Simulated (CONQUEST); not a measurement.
ZrAs2:

```
CELL_PARAMETERS angstrom
3.68900 0.00000 0.00000
0.00000 6.80100 0.00000
0.00000 0.00000 9.02700
ATOMIC_POSITIONS crystal
Zr 0.75000 0.27500 0.34100
Zr 0.25000 0.72500 0.65900
Zr 0.25000 0.22500 0.84100
Zr 0.75000 0.77500 0.15900
As 0.75000 0.37800 0.04100
As 0.25000 0.62200 0.95900
As 0.25000 0.12200 0.54100
As 0.75000 0.87800 0.45900
As 0.75000 0.41900 0.64800
As 0.25000 0.58100 0.35200
As 0.25000 0.08100 0.14800
As 0.75000 0.91900 0.85200
```

```yaml
Program: CONQUEST 1.3
Task: single point
Functional: PBE
Potentials_or_basis: PseudoDojo NC PBE, DZP, grid cutoff 120 Ha
k_mesh: 7 × 4 × 3
Occupations: fermi-dirac, width 0.05 eV
Spin: no spin polarisation
```

On this cell: pressure 5.2 GPa; largest force 0.455 eV/Å; band gap on the k mesh none (metal or under the smearing width).

The same run follows on a disturbed copy (atoms moved at random, drawn with an rms of 0.05 Å):

```xyz
12
Lattice="3.6890 0.0000 0.0000 0.0000 6.8010 0.0000 0.0000 0.0000 9.0270" Properties=species:S:1:pos:R:3 pbc="T T T"
Zr    2.7561    1.9242    3.0978
Zr    0.8996    4.9334    5.8960
Zr    0.9047    1.4884    7.5401
Zr    2.7835    5.2671    1.4630
As    2.7797    2.5997    0.4116
As    0.9019    4.2198    8.6404
As    0.8962    0.8556    4.8119
As    2.7851    5.9689    4.1107
As    2.7330    2.8896    5.8664
As    0.9386    3.9826    3.1388
As    0.9136    0.5146    1.3349
As    2.7685    6.2661    7.6579
```

Question: What does the disturbed cell give?

Answer: The energy (extrapolated to zero smearing) moves by +12.0 meV/atom; pressure 5.4 GPa; largest force 0.913 eV/Å; band gap on the k mesh none (metal or under the smearing width).

Forces in eV/Å, atoms in the order of the input:
```
Zr   0.013 -0.413 -0.814
Zr   0.176  0.226  0.807
Zr   0.099  0.711  0.182
Zr  -0.204  0.009 -0.295
As  -0.193 -0.416 -0.263
As   0.240  0.091 -0.349
As   0.236 -0.140  0.827
As  -0.323  0.161 -0.242
As   0.155 -0.451 -0.052
As  -0.157 -0.058  0.203
As   0.110  0.625  0.046
As  -0.149 -0.363 -0.040
```

Stress tensor (GPa, compression positive):
```
 5.73  0.01 -0.03
 0.01  5.60 -0.44
-0.03 -0.44  4.96
```

Caveats: the basis of atomic orbitals isn't converged, which shifts pressures, moduli and gaps.

Time and hardware: of two timed runs behind this (PBE single point), the shorter took 3 min of wall time and the longer 4.4 min, on one thread of Intel Xeon Platinum 8581C (Emerald Rapids). Launch command: `OMP_NUM_THREADS=1 Conquest`. The hosts were shared, so the times are rough.
